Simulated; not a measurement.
# NbSnS2: the cost of one run

Method: reference: DFT PBE, plane waves, PAW, scalar-relativistic, no spin polarisation.

1 further run of the same task is left out (it didn't finish).

### 1 The structure to begin with

Symmetry: P6_3/mmc, No. 194, hexagonal system. The conventional cell has a = 3.300 Å, b = 3.300 Å, c = 17.247 Å, α = 90.00°, β = 90.00°, γ = 120.00°. S (site symmetry 3m) is surrounded by 3 Nb at 2.46 Å and 1 Sn at 2.76 Å. Nb (site symmetry -6m2) is surrounded by 6 S at 2.46 Å. Sn (site symmetry -3m) has 2 S at 2.76 Å as nearest neighbours.

As a file:

```cif
data_structure
_symmetry_space_group_name_H-M 'P 1'
_symmetry_Int_Tables_number 1
_cell_length_a 3.3005
_cell_length_b 3.3005
_cell_length_c 17.2470
_cell_angle_alpha 90.000
_cell_angle_beta 90.000
_cell_angle_gamma 120.000
_cell_volume 162.70
loop_
_atom_site_label
_atom_site_type_symbol
_atom_site_fract_x
_atom_site_fract_y
_atom_site_fract_z
_atom_site_occupancy
S1 S 0.00000 0.00000 0.16000 1
S2 S 0.00000 0.00000 0.66000 1
S3 S 0.00000 0.00000 0.34000 1
S4 S 0.00000 0.00000 0.84000 1
Nb1 Nb 0.33330 0.66670 0.25000 1
Nb2 Nb 0.66660 0.33330 0.75000 1
Sn1 Sn 0.00000 0.00000 0.00000 1
Sn2 Sn 0.00000 0.00000 0.50000 1
```

### 2 Reference

input.yaml reads:

```yaml
crystal:
  lattice:
    - [3.300465, 0.0, 0.0]
    - [-1.650232, 2.858288, 0.0]
    - [0.0, 0.0, 17.247012]
  atoms:
    - { symbol: S, position: [0.0, 0.0, 0.16] }
    - { symbol: S, position: [0.0, 0.0, 0.66] }
    - { symbol: S, position: [0.0, 0.0, 0.34] }
    - { symbol: S, position: [0.0, 0.0, 0.84] }
    - { symbol: Nb, position: [0.3333, 0.6667, 0.25] }
    - { symbol: Nb, position: [0.6666, 0.3333, 0.75] }
    - { symbol: Sn, position: [0.0, 0.0, 0.0] }
    - { symbol: Sn, position: [0.0, 0.0, 0.5] }
  symmetry: { tolerance: 0.0003 }
kpoints:
  mp_grid: { grid: [6, 6, 1], shift: [0, 0, 0] }
magnetization:
  spin_polarized: false
scf:
  occupations: { method: fermi_dirac }
hamiltonian:
  pseudopotentials: { kind: paw }
  xc: pbe
basis:
  ecutwfc: 420
output:
  forces: true
  stress: true
  eigenvalues: true
  write_density: true
  write_potential: true
  elf: true
  volumetric_format: npy
```

On the command line:

```sh
> dft run input.yaml --threads 1 --pin off --max-ram 2560MiB --backend cpu --events-out ev --progress --plain --runs-dir out
```

What time and memory should one allow on 1 thread of Arm Neoverse V1, shared host?

About 4.7 s, with a peak of 0.42 GiB.
